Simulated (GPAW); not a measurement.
The system is MnSe.

```xyz
2
Lattice="0.0000 2.9100 2.9100 2.9100 0.0000 2.9100 2.9100 2.9100 0.0000" Properties=species:S:1:pos:R:3 pbc="T T T"
Se    4.3650    4.3650    4.3650
Mn    0.0000    0.0000    0.0000
```

Base run:

| Quantity | Value |
| --- | --- |
| Program | GPAW 26.7.0 |
| Functional | LDA |
| Potentials or basis | PAW data sets generated in the run's folder for this functional |
| Cutoff | 600 eV |
| Basis | pw |
| k mesh | 6 × 6 × 6 |
| Occupations | fermi-dirac, width 0.05 eV |
| Spin | collinear spin, ferromagnetic start |
| Starting moments | [0.0, 4.0] μB |

Its results: pressure -3.6 GPa; net moment 4.72 μB per cell; site moments Se +0.05; Mn +4.07 μB.

Q: The run is repeated on the same cell with these changes: functional from LDA to PBEsol; cutoff from 600 eV to 450 eV; moments at the start from [0.0, 4.0] to [0.0, 5.0]. What comes out?

A: Pressure -0.7 GPa; net moment 4.81 μB per cell; site moments Se +0.04; Mn +4.16 μB.

Caveats: a cell with one magnetic atom can't hold antiferromagnetic order, which such compounds often take; the cutoff is short for stress and forces, so pressures can be off by a GPa or more (some runs).

Not every run made on this cell is shown here.

Wall-clock times with 2 atoms in the input: PBEsol single point, 18 s; LDA band structure, 69 s. They ran on one thread of Arm Neoverse V2. Each time covers all that its run computed. The hosts were shared with other jobs, which can slow a run.
